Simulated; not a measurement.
## ZnCr2S4: input and output

Input file of the program:

```yaml
crystal:
  lattice:
    - [0.0, 4.938986, 4.938986]
    - [4.938986, 0.0, 4.938986]
    - [4.938986, 4.938986, 0.0]
  atoms:
    - { symbol: Zn, position: [0.125, 0.125, 0.125] }
    - { symbol: Zn, position: [0.875, 0.875, 0.875] }
    - { symbol: Cr, position: [0.5, 0.5, 0.5] }
    - { symbol: Cr, position: [0.0, 0.5, 0.5] }
    - { symbol: Cr, position: [0.5, 0.5, 0.0] }
    - { symbol: Cr, position: [0.5, 0.0, 0.5] }
    - { symbol: S, position: [0.25958, 0.25958, 0.25958] }
    - { symbol: S, position: [0.27874, 0.74042, 0.74042] }
    - { symbol: S, position: [0.25958, 0.25958, 0.72126] }
    - { symbol: S, position: [0.74042, 0.27874, 0.74042] }
    - { symbol: S, position: [0.72126, 0.25958, 0.25958] }
    - { symbol: S, position: [0.74042, 0.74042, 0.74042] }
    - { symbol: S, position: [0.25958, 0.72126, 0.25958] }
    - { symbol: S, position: [0.74042, 0.74042, 0.27874] }
  symmetry: { tolerance: 0.0003 }
kpoints:
  mp_grid: { grid: [6, 6, 6], shift: [0, 0, 0] }
  band_path:
    path:
      - [0.0, 0.0, 0.0]
      - [0.5, 0.0, 0.5]
      - [0.625, 0.25, 0.625]
      - [0.375, 0.375, 0.75]
      - [0.0, 0.0, 0.0]
      - [0.5, 0.5, 0.5]
      - [0.5, 0.25, 0.75]
      - [0.5, 0.0, 0.5]
    npoints: 8
magnetization:
  spin_polarized: false
scf:
  occupations: { method: fermi_dirac }
  lower_state_search: "off"
  max_iter: 200
hamiltonian:
  pseudopotentials: { kind: paw }
  xc: r2scan
basis:
  ecutwfc: 500
  fft_grid_basis: typed
output:
  forces: true
  stress: true
  eigenvalues: true
  bader: true
  populations: true
  elf: true
  write_potential: true
  volumetric_format: npy
  dos:
    e_range: [-12, 8]
    de: 0.05
    projected: { site_lists: { Cr: [Cr], S: [S], Zn: [Zn] } }
checkpoint:
  read: saved_state
```

The run starts from an earlier solution of this cell. 

Output (shortened):

```
Pseudopotentials: kind: paw
Pseudopotential: Zn, paw, valence charge 12, recommended cutoff 500 eV (meta_gga), Zn.paw
Pseudopotential: Cr, paw, valence charge 14, recommended cutoff 500 eV (meta_gga), Cr.paw
Pseudopotential: S, paw, valence charge 6, recommended cutoff 500 eV (meta_gga), S.paw
Functional definition: r2SCAN
  exchange = r2scan_x(k0 = k0, k1 = k1, a1 = a1)
  correlation = r2scan_c
Crystal: 14 atoms, lattice volume = 240.959 Å³
Basis set: ecut = 500 eV, 6183 PW (Γ), exchange–correlation on 216×216×216 points (64 copies of the dense FFT grid, shifted against one another)
Bands: 78, of which v1, the nominal top of the filled ones, is band 64 counted from 1 (63 counted from 0)
Symmetry: 48 space group operations
Space group: Fd-3m (ITA 227), of the structure as read, at distance tolerance 1.9e-3 Å
k-points: 16 of 216
Initial density: read from a saved state, or passed on in memory by an earlier SCF of this step, an earlier step, the calling program or the single point that the run made first
Functional: x = r2scan, c = r2scan; τ floored in thin density (d = 2e-4 eV/Å³)
SCF iter   1: F=-27435.8052 eV  Δρ=2.59e-3  dr2=2.26e-3  dr2_τ=1.54e-2
SCF iter   2: F=-27435.8083 eV  Δρ=9.38e-4  dr2=8.01e-4  dr2_τ=7.80e-5
SCF iter   3: F=-27435.8086 eV  Δρ=3.11e-4  dr2=1.02e-4  dr2_τ=2.90e-5
SCF iter   4: F=-27435.8087 eV  Δρ=1.83e-4  dr2=3.38e-5  dr2_τ=3.15e-6
SCF iter   5: F=-27435.8086 eV  Δρ=1.69e-4  dr2=2.84e-5  dr2_τ=2.11e-6
SCF iter   6: F=-27435.8086 eV  Δρ=3.87e-5  dr2=1.88e-6  dr2_τ=1.36e-7
SCF iter   7: F=-27435.8086 eV  Δρ=6.77e-6  dr2=7.28e-8  dr2_τ=1.30e-8
Free energy (F): -27435.8086 eV
Harris-Foulkes:  -27435.8086 eV  (|F-HF|=1.72e-8)
Internal energy: -27435.1844 eV  (E = F + TS)
E sigma→0 (E₀):  -27435.4965 eV
Entropy (-TS):   -0.6242 eV (-44.587 meV/atom)
Fermi energy:    9.1148 eV
--- Per-component energies (eV) ---
  E_band       = -1080.2543
  E_kinetic    = 2484.7202
  E_local      = -12480.1145  (includes V_loc(G=0)·N_el)
  E_nonlocal   = 1775.8682
  E_hartree    = 5273.4229
  E_xc         = -1529.6915
  E_vxc        = -1658.0053  (∫ρ·V_xc dr)
  E_paw        = -13381.3049  (= ΣΔE_a)
  E_vpaw       = -1839.6109  (= ΣTr[D̂ρ^β])
  E_aug_tail   = 0.0008  (compensation charges beyond the density's cutoff)
  E_vtau       = 90.0673  (kinetic-family band-sum trace: ∫τ·v_τ [+ j·A + Jᵃ·Aᵃ] dr)
  E_ewald      = -9575.7529
  E_core_change = -2.3327  (= ΣΔE_core)
  E_smearing   = -0.6242  (= −TS)
--- Forces (eV/Å), atoms counted from 1 ---
  atom   1  Zn     0.0000     0.0000     0.0000
  atom   2  Zn     0.0000     0.0000     0.0000
  atom   3  Cr     0.0000     0.0000     0.0000
  atom   4  Cr     0.0000     0.0000     0.0000
  atom   5  Cr     0.0000     0.0000     0.0000
  atom   6  Cr     0.0000     0.0000     0.0000
  atom   7  S      0.0696     0.0696     0.0696
  atom   8  S     -0.0696     0.0696     0.0696
  atom   9  S     -0.0696    -0.0696     0.0696
  atom  10  S      0.0696    -0.0696     0.0696
  atom  11  S      0.0696    -0.0696    -0.0696
  atom  12  S     -0.0696    -0.0696    -0.0696
  atom  13  S     -0.0696     0.0696    -0.0696
  atom  14  S      0.0696     0.0696    -0.0696
--- Stress (GPa, compression-positive) ---
       -4.1737       0.0000       0.0000
        0.0000      -4.1737       0.0000
        0.0000       0.0000      -4.1737
  P = ⅓ Tr σ = -4.1737 GPa (-41.737 kbar)
--- Löwdin populations: 14 sites ---
  site symbol       q [e]
     0     Zn     10.7077
     1     Zn     10.7077
     2     Cr     13.4413
     3     Cr     13.4413
     4     Cr     13.4413
     5     Cr     13.4413
     6      S      6.4790
     7      S      6.4790
     8      S      6.4790
     9      S      6.4790
    10      S      6.4790
    11      S      6.4790
    12      S      6.4790
    13      S      6.4790
  spilling = 0.0077 (of n_electrons = 128.0000)
--- Bader charges: 14 sites ---
  site symbol  charge [e]  shift [e]
     0     Zn      0.9395     0.0057
     1     Zn      0.9395     0.0057
     2     Cr      1.3373     0.0019
     3     Cr      1.3373     0.0019
     4     Cr      1.3373     0.0019
     5     Cr      1.3373     0.0019
     6      S     -0.9035     0.0005
     7      S     -0.9035     0.0005
     8      S     -0.9035     0.0005
     9      S     -0.9035     0.0005
    10      S     -0.9035     0.0005
    11      S     -0.9035     0.0005
    12      S     -0.9035     0.0005
    13      S     -0.9035     0.0005
```

Origin: a database entry at a rescaled volume. Caveats: no spin polarisation, so a magnetic state may lie lower.

Time and hardware: the run behind this (14 atoms in its input) took 3.4 min (wall time) on one thread (processor not recorded). The program was a development build.
